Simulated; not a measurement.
Input and command of a plane-wave DFT calculation:

```yaml
crystal:
  lattice:
    - [0.0, 3.9001802789, 3.9001802789]
    - [3.9001802789, 0.0, 3.9001802789]
    - [3.9001802789, 3.9001802789, 0.0]
  atoms:
    - { symbol: Na, position: [0.5, 0.5, 0.5] }
    - { symbol: Na, position: [0.75, 0.75, 0.75] }
    - { symbol: Ag, position: [0.125, 0.125, 0.125] }
    - { symbol: Ag, position: [0.625, 0.125, 0.125] }
    - { symbol: Ag, position: [0.125, 0.125, 0.625] }
    - { symbol: Ag, position: [0.125, 0.625, 0.125] }
basis:
  ecutwfc: 420
kpoints:
  mp_grid: { grid: [8, 8, 8] }
hamiltonian:
  xc: pbesol
scf:
  occupations: { method: gaussian, width: 0.1 }
output:
  forces: true
  stress: true
  eigenvalues: true
relax:
  adjacent_minimum: "off"
  f_tol: 0.008
  max_steps: 50
  cell: { stress_tol: 0.08, p_target: 2.0 }
```

```bash
dft run input.yaml --threads 1 --pin off --max-ram 2560MiB --backend cpu --events-out ev --progress --plain --runs-dir out
```

Processor: Arm Neoverse V1, 1 thread, on a host shared with other jobs.

Task: Estimate time, memory and problem size.

Result: About 46 s on 1 thread of Arm Neoverse V1, on a shared host, peak memory 0.46 GiB. It solves 57 bands at 29 k points (the mesh reduced by symmetry) with about 2277 plane waves (on the last cell), in 24 SCF iterations over 4 ionic steps.
